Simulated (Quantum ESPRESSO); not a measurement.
A run of Quantum ESPRESSO 7.5 is set up as follows.

pw.in

```
&CONTROL
  calculation = 'scf'
  prefix = 'pwscf'
  outdir = './tmp'
  pseudo_dir = './pseudo'
  tprnfor = .true.
  tstress = .true.
  disk_io = 'nowf'
/
&SYSTEM
  ibrav = 0
  A = 4.0365
  nat = 3
  ntyp = 2
  ecutwfc = 60
  ecutrho = 440
  nbnd = 25
  input_dft = 'pbesol'
  occupations = 'smearing'
  smearing = 'fd'
  degauss = 0.00367493
/
&ELECTRONS
  conv_thr = 6d-10
  electron_maxstep = 120
  mixing_beta = 0.3
/
ATOMIC_SPECIES
Te   127.6000 Te_pbe_v1.uspp.F.UPF
Pd   106.4200 Pd_ONCV_PBE-1.0.oncvpsp.upf
CELL_PARAMETERS alat
   1.0000000000    0.0000000000    0.0000000000
  -0.5000000000    0.8660254038    0.0000000000
   0.0000000000    0.0000000000    1.2699616004
ATOMIC_POSITIONS alat
Te     0.5000000000    0.2886751346    0.9524712003
Te    -0.0000000001    0.5773502692    0.3174904001
Pd     0.0000000000    0.0000000000    0.0000000000
K_POINTS automatic
8 8 5 0 0 0
HUBBARD {atomic}
U Pd-4d 4.0
```

Potentials or basis: SSSP 1.3 efficiency PBE.

Command:

```bash
$ OMP_NUM_THREADS=1 pw.x -in pw.in > pw.out
```

Question: Estimate the largest force.

Answer: 0.845 eV/Å.

Question: Estimate the band gap on the k mesh.

Answer: None (metal or under the smearing width).

Question: What does it give for the pressure?

Answer: 2.8 GPa.

Forces in eV/Å, atoms in the order of the input:
```
Te   0.000  0.000 -0.845
Te   0.000  0.000  0.845
Pd   0.000  0.000  0.000
```

Caveat: the potentials were made for another functional, which shifts forces and pressure; the cell's inner coordinates are idealised or old, which leaves forces on the atoms; U without spin polarisation on a metal has little footing; the U is typed as a test and isn't derived for this compound. The run has no spin-orbit coupling, so splittings on Te are missing.

Cost: the PBEsol+U single point behind this (3 atoms in its input) took 69 s on one thread of Arm Neoverse V2. The host was shared with other jobs, which can slow a run.
